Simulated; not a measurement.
## Na3Sb (P6_3/mmc) from LDA to hybrids

All numbers come from an electronic-structure code. Calculated for a static, non-magnetic cell.

Structure: an 8-atom cell of Na3Sb (P6_3/mmc) from a materials database, at its r2SCAN minimum. Space group P6_3/mmc (No. 194), hexagonal; conventional cell a = 5.328 Å, c = 9.477 Å, 29.12 Å³ an atom. Na has 4 Sb at 3.16–3.46 Å and 1 Na at 3.16 Å; Na has 3 Sb at 3.08 Å; Sb has 11 Na at 3.08–3.46 Å.

```
Na Sb
1.0
     5.32785    0.00000    0.00000
    -2.66393    4.61405    0.00000
     0.00000    0.00000    9.47745
Na Sb
6 2
Cartesian
  0.0000 3.0760 8.6896
  2.6639 1.5380 3.9509
  0.0000 0.0000 2.3694
  0.0000 0.0000 7.1081
  0.0000 3.0760 5.5266
  2.6639 1.5380 0.7878
  2.6639 1.5380 7.1081
  0.0000 3.0760 2.3694
```

Relaxed lattice by functional, symmetry kept:
```json
{"functional": "PBE", "k mesh": "6×6×4", "a (Å)": "5.369", "c (Å)": "9.550", "volume (Å³/atom)": "29.80"}
{"functional": "r2SCAN", "k mesh": "6×6×4", "a (Å)": "5.328", "c (Å)": "9.477", "volume (Å³/atom)": "29.12"}
{"functional": "PBEsol", "k mesh": "6×6×4", "a (Å)": "5.312", "c (Å)": "9.447", "volume (Å³/atom)": "28.85"}
```

On this one geometry the levels give:

| level | k mesh | gap (eV) | kind | edges | least direct gap (eV) |
| --- | --- | --- | --- | --- | --- |
| LDA | 6×6×4 | 0.34 | direct | Γ | 0.34 |
| PBE | 6×6×4 | 0.45 | direct | Γ | 0.45 |
| PBE+SOC | 6×6×4 | 0.28 | direct | Γ | 0.28 |
| r2SCAN | 6×6×4 | 0.99 | direct | Γ | 0.99 |
| HSE06 | 6×6×2 | 1.00 | direct | Γ | 1.00 |
| PBE0 | 6×6×2 | 1.55 | direct | Γ | 1.55 |

PBE, PBE+SOC: smearing of 0.02 eV; the others have fixed occupations.
Wave cutoffs: 420 eV, 500 eV (r2SCAN).

With HSE06 the gap is 1.00 eV and direct, at Γ. Spin-orbit coupling changes the PBE gap by -0.17 eV, to 0.28 eV.

r2SCAN covers 97 % of the step from PBE to HSE06. For gaps to 0.1 eV, spin-orbit coupling (up to 0.17 eV here) has to be included. All these functionals give a gap of the same kind, direct.

Only the levels marked +SOC include spin-orbit coupling.

The meshes of the hybrids are coarse, so their gaps aren't converged to the digits shown.

Time and hardware: 9 timed runs behind this (inputs of 8 atoms) took 7.9 to 96 s of wall time each (median 19 s), on 2 threads of AMD EPYC 7R13 (Zen 3), plus one NVIDIA H100 GPU for 3 of the runs. Among them: LDA single point, 7.9 s on 2 threads; PBE band structure, 14 s on 2 threads; PBEsol relaxation, 19 s on 2 threads; PBE relaxation, 21 s on 2 threads; HSE06 single point, 65 s on one NVIDIA H100 GPU, with 2 threads; PBE0 single point, 96 s on one NVIDIA H100 GPU, with 2 threads. This isn't a like-for-like benchmark. The hosts were shared, so the times are rough. The program was a development build.
